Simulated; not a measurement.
Ni3Sn: a fit and a missing row

Ni3Sn, Fm-3m, a = 5.938 Å. The structure is a COD entry; whether it is the stable form wasn't checked. The program: PBE, PAW, 420 eV, Γ-centred 12×12×12 mesh on 4 atoms, Gaussian smearing 0.10 eV; no spin polarisation. Symmetry fixes shape and atoms, so the cell is only scaled; pressure is positive in compression.

| V (Å³/atom) | P (GPa) |
| --- | --- |
| 11.515 | 28.46 |
| 11.908 | 19.38 |
| 12.300 | 11.76 |
| 12.693 | 5.38 |
| 13.085 | 0.03 |
| 13.478 | -4.46 |
| 13.871 | -8.22 |
| 14.394 | ? |

Question: Take V0 = 13.085 Å³/atom, count pressures from its P0 = 0.03 GPa, fit the third-order Birch–Murnaghan form to the other rows, and predict the missing pressure.

Answer: With the Eulerian strain f = ½[(V0/V)^(2/3) − 1] and y = (P − P0)/[3f(1 + 2f)^(5/2)], the form is the line y = B0 + 1.5 B0 (B0′ − 4) f. Rows (f, y): 0.04447, 172.2; 0.03243, 170.0; 0.02105, 167.6; 0.01024, 165.5; -0.00977, 160.9; -0.01907, 158.9. Means f = 0.01322, y = 165.85; Σ(Δf)² = 0.002987, ΣΔfΔy = 0.6311; the slope is their ratio. y = 163.1 + 211.3 f GPa, so B0 = 163.1 GPa and B0′ = 4 + 2 × (211.3)/(3 × 163.1) = 4.86. At V = 14.394, f = -0.03079, y = 156.59 and P = -12.31 GPa. The run gave -12.29 GPa, so the fit is 0.02 GPa too low, within twice the rms miss on the fitted rows (0.02 GPa). The form still works here, 22 % of the fitted range beyond its end.

Resistance to compression grows steadily as the cell shrinks: y rises with f in every fitted row, and B0′ = 4.86 lies above the value of 4 at which the third-order term vanishes. This is usual for a transition-metal-rich intermetallic. Near equilibrium, the attraction from Ni d bonding and Ni–Sn hybridisation balances the repulsion from the kinetic energy of the compressed sp electrons and from core overlap. The repulsion climbs faster at short distances, so the lattice stiffens under pressure and softens under tension.

The extrapolation succeeds because the Eulerian strain is still small at the missing volume and the energy curve stays smooth, leaving little for higher-order terms to do. That supports the fit as an interpolator and for short extensions, but not out to the tensile limit, where the pressure must pass through a minimum. Nor does a smooth curve under uniform scaling show that the cubic lattice would resist shear or atomic shuffles when stretched.

Wall times with 4 atoms in the input, where recorded: PBE single point (7 runs), 7.5 to 9.2 s each on one thread (processor not recorded); PBE cell relaxation, 11 s on 2 threads of Intel Xeon Platinum 8488C (Sapphire Rapids). Launch command of the longest: `dft run input.yaml --threads 2 --pin off --max-ram 5120MiB --backend cpu --events-out ev --progress --plain --runs-dir out`. This isn't a like-for-like benchmark. Some hosts were shared, and the program was a development build.
